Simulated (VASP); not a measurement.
# Cu (Fm-3m) in VASP: a series of runs, part 2 of 2

VASP 6.6.1. The steps go on from the part before.

**3. Single point, PBE**

INCAR reads:

```
SYSTEM = Cu
  PREC = Accurate
  ENCUT = 460
  EDIFF = 1E-7
  ISMEAR = 1
  SIGMA = 0.4
  LREAL = .False.
  LASPH = .True.
  NELM = 100
  ALGO = Normal
  ISIF = 2
  LWAVE = .False.
  LCHARG = .False.
  GGA = PE
  NBANDS = 12
  ADDGRID = .False.
```

KPOINTS reads:

```
regular mesh
0
Gamma
  16 16 16
  0 0 0
```

POSCAR reads:

```
Cu
1.0
    0.0000000000      1.8075000000      1.8075000000
    1.8075000000      0.0000000000      1.8075000000
    1.8075000000      1.8075000000      0.0000000000
Cu
1
Direct
    0.0000000000      0.0000000000      0.0000000000
```

Potentials or basis: VASP PAW PBE potentials, release 64 (Cu).

Command:

```bash
$ cat potpaw_PBE.64/Cu/POTCAR > POTCAR
$ mpirun -np 1 vasp_std > vasp.out
```

OUTCAR:

```text
SYSTEM = Cu
   PREC = Accurate
   ENCUT = 460
   EDIFF = 1E-7
   ISMEAR = 1
   LREAL = .False.
   LASPH = .True.
   NELM = 100
   ISIF = 2
   GGA = PE

 Found    145 irreducible k-points:

 Following reciprocal coordinates:
            Coordinates               Weight
  0.000000  0.000000  0.000000      1.000000
  0.062500  0.000000  0.000000      8.000000
  0.125000  0.000000  0.000000      8.000000
  0.187500  0.000000  0.000000      8.000000
  0.250000  0.000000  0.000000      8.000000
  0.312500  0.000000  0.000000      8.000000
   k-points           NKPTS =    145   k-points in BZ     NKDIM =    145   number of bands    NBANDS=     12
   number of dos      NEDOS =    301   number of ions     NIONS =      1
   total plane-waves  NPLWV =   5832
   dimension x,y,z NGX =    18 NGY =   18 NGZ =   18
   dimension x,y,z NGXF=    36 NGYF=   36 NGZF=   36
   ions per type =               1
   NGX,Y,Z   is equivalent  to a cutoff of  11.71, 11.71, 11.71 a.u.
   NGXF,Y,Z  is equivalent  to a cutoff of  23.41, 23.41, 23.41 a.u.
 SYSTEM =  Cu
   PREC   = accura    normal or accurate (medium, high low for compatibility)
   ISTART =      0    job   : 0-new  1-cont  2-samecut
   ICHARG =      2    charge: 1-file 2-atom 10-const
   ISPIN  =      1    spin polarized calculation?
   LNONCOLLINEAR =      F non collinear calculations
   LSORBIT =      F    spin-orbit coupling
[... 68 lines left out ...]
      7      30.1809      0.00000
      8      32.8235      0.00000
      9      32.8235      0.00000
     10      32.8235      0.00000
     11      35.3159      0.00000
     12      35.3159      0.00000
[... 61 lines left out ...]
 k-point     6 :       0.3125    0.0000    0.0000
  band No.  band energies     occupation
      1       1.3108      2.00000
      2       4.4373      2.00000
      3       4.6627      2.00000
      4       4.6627      2.00000
      5       5.6239      2.00000
      6       5.6239      2.00000
      7      17.1107      0.00000
      8      29.5505      0.00000
      9      30.0289      0.00000
     10      30.0289      0.00000
     11      34.6907      0.00000
     12      34.6907      0.00000

 [... further k-points ...]

------------------------ aborting loop because EDIFF is reached ----------------------------------------

  FORCE on cell =-STRESS in cart. coord.  units (eV):
  Direction    XX          YY          ZZ          XY          YZ          ZX
  --------------------------------------------------------------------------------------
  -------------------------------------------------------------------------------------
  Total        0.1343371      0.1343371      0.1343371     -0.0000000      0.0000000     -0.0000000
  in kB       18.2239129     18.2239129     18.2239129     -0.0000000      0.0000000     -0.0000000
  external PRESSURE =      18.2239129 kB  Pullay stress =       0.0000000 kB

 VOLUME and BASIS-vectors are now :
 -----------------------------------------------------------------------------
  energy-cutoff  :      460.00
  volume of cell :       11.81
      direct lattice vectors                 reciprocal lattice vectors
     0.000000000  1.807500000  1.807500000    -0.276625173  0.276625173  0.276625173
     1.807500000  0.000000000  1.807500000     0.276625173 -0.276625173  0.276625173
     1.807500000  1.807500000  0.000000000     0.276625173  0.276625173 -0.276625173

 POSITION                                       TOTAL-FORCE (eV/Angst)
 -----------------------------------------------------------------------------------
      0.00000      0.00000      0.00000        -0.000000      0.000000      0.000000
 -----------------------------------------------------------------------------------
    total drift:                                0.000000     -0.000000      0.000000

  FREE ENERGIE OF THE ION-ELECTRON SYSTEM (eV)
  ---------------------------------------------------
  free  energy   TOTEN  =        -3.7261100556 eV

  energy  without entropy=       -3.7254500418  energy(sigma->0) =       -3.72589005
```

OSZICAR:

```text
N       E                     dE             d eps       ncg     rms          rms(c)
DAV:   1     0.397067364346E+02    0.39707E+02   -0.50353E+03  3948   0.140E+03
DAV:   2    -0.335325813029E+01   -0.43060E+02   -0.39607E+02  3588   0.192E+02
DAV:   3    -0.462128459309E+01   -0.12680E+01   -0.12609E+01  4072   0.384E+01
DAV:   4    -0.462881406149E+01   -0.75295E-02   -0.75286E-02  3924   0.261E+00
DAV:   5    -0.462888302963E+01   -0.68968E-04   -0.68967E-04  4184   0.258E-01    0.766E+00
DAV:   6    -0.410516415988E+01    0.52372E+00   -0.14488E+01  4156   0.712E+01    0.392E+00
DAV:   7    -0.373866309079E+01    0.36650E+00   -0.22837E+00  4144   0.282E+01    0.587E-01
DAV:   8    -0.372760558132E+01    0.11058E-01   -0.42856E-03  3984   0.876E-01    0.292E-01
DAV:   9    -0.372610947106E+01    0.14961E-02   -0.91776E-03  4340   0.164E+00    0.304E-02
DAV:  10    -0.372611092530E+01   -0.14542E-05   -0.44123E-05  5208   0.109E-01    0.774E-03
DAV:  11    -0.372610998925E+01    0.93605E-06   -0.75973E-07  4260   0.153E-02    0.290E-04
DAV:  12    -0.372611005557E+01   -0.66326E-07   -0.10943E-08  2376   0.133E-03
   1 F= -.37261101E+01 E0= -.37258901E+01  d E =-.660014E-03
```

stdout:

```text
POSCAR found type information on POSCAR Cu
 POSCAR found :  1 types and       1 ions
 scaLAPACK will be used
 LDA part: xc-table for (Slater+PW92), standard interpolation
 POSCAR, INCAR and KPOINTS ok, starting setup
 FFT: planning ... GRIDC
 FFT: planning ... GRID_SOFT
 FFT: planning ... GRID
 WAVECAR not read
 entering main loop
```

The run converged, but some of its settings lie outside the range that counts as converged, so its numbers aren't taken as properties of the crystal.

What came out:

```yaml
Free_energy: -3.7261 eV
Pressure: 1.8 GPa
Band_gap_on_the_k_mesh: none (metal or under the smearing width)
```

**4. Single point, PBE**

INCAR is that of step 3.

KPOINTS is that of step 3.

POSCAR reads:

```
Cu
1.0
   -0.0335610000      1.7894160000      1.7776830000
    1.7981850000     -0.0227470000      1.7668690000
    1.8176490000      1.7980650000     -0.0422110000
Cu
1
Direct
    0.0167750000     -0.0332640000      0.0016970000
```

Potentials or basis: VASP PAW PBE potentials, release 64 (Cu).

Command:

```bash
$ cat potpaw_PBE.64/Cu/POTCAR > POTCAR
$ mpirun -np 1 vasp_std > vasp.out
```

OUTCAR:

```text
SYSTEM = Cu
   PREC = Accurate
   ENCUT = 460
   EDIFF = 1E-7
   ISMEAR = 1
   LREAL = .False.
   LASPH = .True.
   NELM = 100
   ISIF = 2
   GGA = PE

 Found   2052 irreducible k-points:

 Following reciprocal coordinates:
            Coordinates               Weight
  0.000000  0.000000  0.000000      1.000000
  0.062500 -0.000000 -0.000000      2.000000
  0.125000 -0.000000 -0.000000      2.000000
  0.187500 -0.000000 -0.000000      2.000000
  0.250000 -0.000000 -0.000000      2.000000
  0.312500 -0.000000 -0.000000      2.000000
[... 166 lines left out ...]

------------------------ aborting loop because EDIFF is reached ----------------------------------------

  FORCE on cell =-STRESS in cart. coord.  units (eV):
  Direction    XX          YY          ZZ          XY          YZ          ZX
  --------------------------------------------------------------------------------------
  -------------------------------------------------------------------------------------
  Total        0.1059624      0.1484465      0.1796997      0.0436454      0.1112048      0.1813138
  in kB       14.3746542     20.1379653     24.3777192      5.9208576     15.0858315     24.5966922
  external PRESSURE =      19.6301129 kB  Pullay stress =       0.0000000 kB

 VOLUME and BASIS-vectors are now :
 -----------------------------------------------------------------------------
  energy-cutoff  :      460.00
  volume of cell :       11.81
      direct lattice vectors                 reciprocal lattice vectors
    -0.033561000  1.789416000  1.777683000    -0.268914128  0.278352052  0.277263920
     1.798185000 -0.022747000  1.766869000     0.277037260 -0.273469598  0.280504747
     1.817649000  1.798065000 -0.042211000     0.271125354  0.275680674 -0.272381618

 POSITION                                       TOTAL-FORCE (eV/Angst)
 -----------------------------------------------------------------------------------
      1.74089      0.01108      1.73784         0.000000      0.000000      0.000000
 -----------------------------------------------------------------------------------
    total drift:                                0.000079     -0.000021     -0.000039

  FREE ENERGIE OF THE ION-ELECTRON SYSTEM (eV)
  ---------------------------------------------------
  free  energy   TOTEN  =        -3.7219824651 eV

  energy  without entropy=       -3.7214411647  energy(sigma->0) =       -3.72180203
```

stdout:

```text
POSCAR found type information on POSCAR Cu
 POSCAR found :  1 types and       1 ions
 scaLAPACK will be used
 LDA part: xc-table for (Slater+PW92), standard interpolation
 POSCAR, INCAR and KPOINTS ok, starting setup
 FFT: planning ... GRIDC
 FFT: planning ... GRID_SOFT
 FFT: planning ... GRID
 WAVECAR not read
 entering main loop
```

These settings aren't checked as converged: the numbers below hold their error.

Results:

```yaml
Free_energy: -3.7220 eV
Pressure: 2.0 GPa
Band_gap_on_the_k_mesh: none (metal or under the smearing width)
```

**5. Single point, PBE**

INCAR, as its differences from that of step 4:

```diff
@@ -5,3 +5,3 @@
   ISMEAR = 1
-  SIGMA = 0.4
+  SIGMA = 0.2
   LREAL = .False.
```

KPOINTS is that of step 4.

POSCAR reads:

```
Cu
1.0
    0.0000000000      1.8075000000      1.8075000000
    1.8075000000      0.0000000000      1.8075000000
    1.8075000000      1.8075000000      0.0000000000
Cu
1
Direct
    0.0000000000      0.0000000000      0.0000000000
```

Command:

```bash
$ cat potpaw_PBE.64/Cu/POTCAR > POTCAR
$ mpirun -np 1 vasp_std > vasp.out
```

These settings aren't checked as converged: the numbers below hold their error.

Results:

```yaml
Free_energy: -3.7261 eV
Pressure: 1.9 GPa
Band_gap_on_the_k_mesh: none (metal or under the smearing width)
```

**6. Single point, PBE**

INCAR is that of step 5.

KPOINTS is that of step 5.

POSCAR reads:

```
Cu
1.0
   -0.0335610000      1.7894160000      1.7776830000
    1.7981850000     -0.0227470000      1.7668690000
    1.8176490000      1.7980650000     -0.0422110000
Cu
1
Direct
    0.0167750000     -0.0332640000      0.0016970000
```

Potentials or basis: VASP PAW PBE potentials, release 64 (Cu).

Command:

```bash
$ cat potpaw_PBE.64/Cu/POTCAR > POTCAR
$ mpirun -np 1 vasp_std > vasp.out
```

These settings aren't checked as converged: the numbers below hold their error.

Results:

```
Free energy            : -3.7219 eV
Pressure               : 2.0 GPa
Band gap on the k mesh : none (metal or under the smearing width)
```
